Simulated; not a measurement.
# VO2: single point with PBE

VO2:

```
CELL_PARAMETERS angstrom
2.93298 0.00000 0.00000
1.13605 7.27144 0.00000
1.28528 -0.00142 7.30289
ATOMIC_POSITIONS crystal
V 0.33290 0.81887 0.48142
V 0.82639 0.51852 0.81947
V 0.17361 0.48148 0.18053
V 0.66710 0.18113 0.51858
O 0.21481 0.63417 0.94617
O 0.82400 0.94611 0.36633
O 0.78519 0.36583 0.05383
O 0.17600 0.05389 0.63367
O 0.13002 0.29622 0.38050
O 0.51860 0.62102 0.29371
O 0.48140 0.37898 0.70629
O 0.86998 0.70378 0.61950
```

The cell comes from a database or a generator and needn't be the stable form of this composition.

- Program: an electronic-structure code
- Task: single point
- Functional: PBE
- Potentials or basis: built-in PAW
- Cutoff: 420 eV (not typed: the program's choice for these potentials)
- k mesh: 9 × 4 × 4
- Occupations: gaussian, width 0.015 eV
- Spin: collinear spin, ferromagnetic start
- Starting moments: [2.0, 2.0, 2.0, 2.0, 0.0, 0.0, 0.0, 0.0, 0.0, 0.0, 0.0, 0.0] μB

```yaml
Pressure: -7.0 GPa
Largest_force: 0.693 eV/Å
Band_gap_on_the_k_mesh: none (metal or under the smearing width)
Net_moment: 4.00 μB per cell
Absolute_moment: 4.99 μB per cell
Site_moments: V +0.83; O -0.03, -0.08 μB
```

Forces in eV/Å, atoms in the order of the input:
```
V   -0.151 -0.075 -0.477
V   -0.252  0.509 -0.158
V    0.252 -0.509  0.158
V    0.151  0.075  0.477
O    0.410 -0.556  0.052
O    0.385  0.058  0.546
O   -0.410  0.556 -0.052
O   -0.385 -0.058 -0.546
O    0.170  0.323 -0.366
O    0.116  0.311  0.275
O   -0.116 -0.311 -0.275
O   -0.170 -0.323  0.366
```

Stress tensor (GPa, compression positive):
```
-8.83  3.02  0.81
 3.02 -6.00  0.07
 0.81  0.07 -6.19
```

Levels at points of the mesh, in eV from the Fermi level:
Spin up:
| k point | band 48 | band 49 | band 50 | band 51 | band 52 | band 53 | band 54 | band 55 | band 56 | band 57 |
| --- | --- | --- | --- | --- | --- | --- | --- | --- | --- | --- |
| (0.00, 0.00, 0.00) | -2.12 | -0.37 | -0.23 | -0.19 | -0.19 | -0.04 | 0.08 | 0.09 | 0.14 | 0.64 |
| (0.00, 0.00, -0.50) | -2.03 | -0.45 | -0.27 | -0.21 | -0.18 | -0.04 | 0.05 | 0.16 | 0.22 | 0.34 |
| (0.00, -0.50, 0.00) | -2.02 | -0.39 | -0.32 | -0.29 | -0.21 | 0.02 | 0.04 | 0.13 | 0.21 | 0.42 |
| (0.00, -0.50, -0.50) | -2.00 | -0.57 | -0.16 | -0.15 | -0.13 | -0.12 | 0.02 | 0.12 | 0.19 | 0.26 |
Spin down:
```csv
k point,band 44,band 45,band 46,band 47,band 48,band 49,band 50,band 51,band 52,band 53
"(0.00, 0.00, 0.00)",-2.89,-2.39,-2.32,-2.20,-2.17,0.56,0.81,0.82,0.88,1.18
"(0.00, 0.00, -0.50)",-2.64,-2.58,-2.56,-2.11,-2.07,0.62,0.63,0.81,0.94,1.09
"(0.00, -0.50, 0.00)",-2.66,-2.55,-2.55,-2.13,-2.06,0.59,0.65,0.83,0.93,1.12
"(0.00, -0.50, -0.50)",-2.72,-2.60,-2.54,-2.32,-2.04,0.67,0.70,0.75,0.89,0.96
```

Wall time 2.2 min on 4 threads of Intel(R) Xeon(R) Processor @ 2.50GHz (Skylake/Cascade Lake) (shared host), peak memory 1.3 GiB.

Caveat: the pressure holds a Pulay correction of +0.6 GPa for the finite cutoff; semilocal functionals often make such compounds metallic where correlation or magnetic order opens a gap, which also shifts bond lengths. With open d or f shells a metallic result of PBE can be an artefact of self-interaction; +U or a hybrid may open a gap.
